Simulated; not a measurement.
## Ca₆HfO₈ — coordination and ¹⁷O quadrupole coupling

Cell: a computed structure from the Materials Project (it need not be an observed phase), taken as it stands.

Space group Fm-3m (No. 225); a = 9.5426 Å.

| site | Wyckoff | site symmetry | x | y | z |
| --- | --- | --- | --- | --- | --- |
| Ca | 24d | m.mm | 0.0000 | 0.2500 | 0.2500 |
| Hf | 4a | m-3m | 0.0000 | 0.0000 | 0.0000 |
| O8 | 24e | 4m.m | 0.2193 | 0.5000 | 0.5000 |
| O9 | 8c | -43m | 0.2500 | 0.2500 | 0.2500 |

One atom of each set is listed; the run and its k-mesh use a cell of 15 atoms with edges of 6.75, 6.75, 6.75 Å.

Computed with an electronic-structure code: DFT, PBE, plane waves and PAW, scalar-relativistic, 420 eV cutoff, Γ-centred 4×4×4 k-points, Fermi–Dirac smearing 0.02 eV.

Q(¹⁷O) = -25.58 mb.

Problem. Rank these O sites by |C_Q|, smallest first.
A. O9: 6 Ca at 2.39 Å
B. O8: 1 Hf at 2.09 Å, 4 Ca at 2.40 Å

Solution. A (0 MHz, η = –), B (0.519 MHz, η = 0.00).

An axis of threefold or higher order runs through O8, so V_zz lies along it and η is zero. O9 sits on a cubic site, where every gradient vanishes.

The largest force is 0.4 eV/Å, so the atoms aren't at the calculated equilibrium and relaxing them would move these values. Without spin–orbit coupling the gradients at and beside Hf can be off by some per cent, at some sites by more.

Run time: the run behind this (15 atoms in its input) took 18 s on one thread of Arm Neoverse V1. Command: `dft run input.yaml --threads 1 --pin off --max-ram 2560MiB --backend cpu --events-out ev --progress --plain --runs-dir out`. The host was shared with other jobs. The program was a development build.
